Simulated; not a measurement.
The system is In2Pt (Damiaoite).

```xyz
3
Lattice="0.0000 3.1820 3.1820 3.1820 0.0000 3.1820 3.1820 3.1820 0.0000" Properties=species:S:1:pos:R:3 pbc="T T T"
Pt    0.0000    0.0000    0.0000
In    4.7730    4.7730    4.7730
In    1.5910    1.5910    1.5910
```

| Item | Value |
| --- | --- |
| Program | unnamed code |
| Task | single point |
| Functional | PBE |
| Potentials or basis | built-in PAW |
| Cutoff | 420 eV (not typed: the program's choice for these potentials) |
| k mesh | 7 × 7 × 7 |
| Occupations | fermi-dirac, width 0.05 eV |
| Spin | no spin polarisation |

On this cell: pressure 5.6 GPa; largest force zero by symmetry; band gap on the k mesh none (metal or under the smearing width).

The same run follows on a disturbed copy (atoms moved at random, drawn with an rms of 0.05 Å):

```xyz
3
Lattice="0.0000 3.1820 3.1820 3.1820 0.0000 3.1820 3.1820 3.1820 0.0000" Properties=species:S:1:pos:R:3 pbc="T T T"
Pt    0.0748    0.0075    0.0209
In    4.7656    4.7820    4.7688
In    1.5159    1.5591    1.5626
```

**Question.** What changes?

**Answer.** The energy (extrapolated to zero smearing) moves by +27.8 meV/atom; pressure 6.4 GPa; largest force 1.131 eV/Å; band gap on the k mesh none (metal or under the smearing width).

Forces on the atoms (eV/Å):
```
Pt  -1.008 -0.267 -0.436
In   0.199 -0.131  0.053
In   0.809  0.398  0.383
```

Stress tensor (GPa, compression positive):
```
6.06 0.74 1.25
0.74 6.57 1.49
1.25 1.49 6.52
```

Time and hardware: of two timed runs behind this (PBE single point; inputs of 3 atoms), the shorter took 1.5 s of wall time and the longer 10 s, on 2 threads of Intel Xeon Platinum 8375C (Ice Lake). Launch command: `dft run input.yaml --threads 2 --pin off --max-ram 5120MiB --backend cpu --events-out ev --progress --plain --runs-dir out`. The hosts were shared, and the program was a development build.
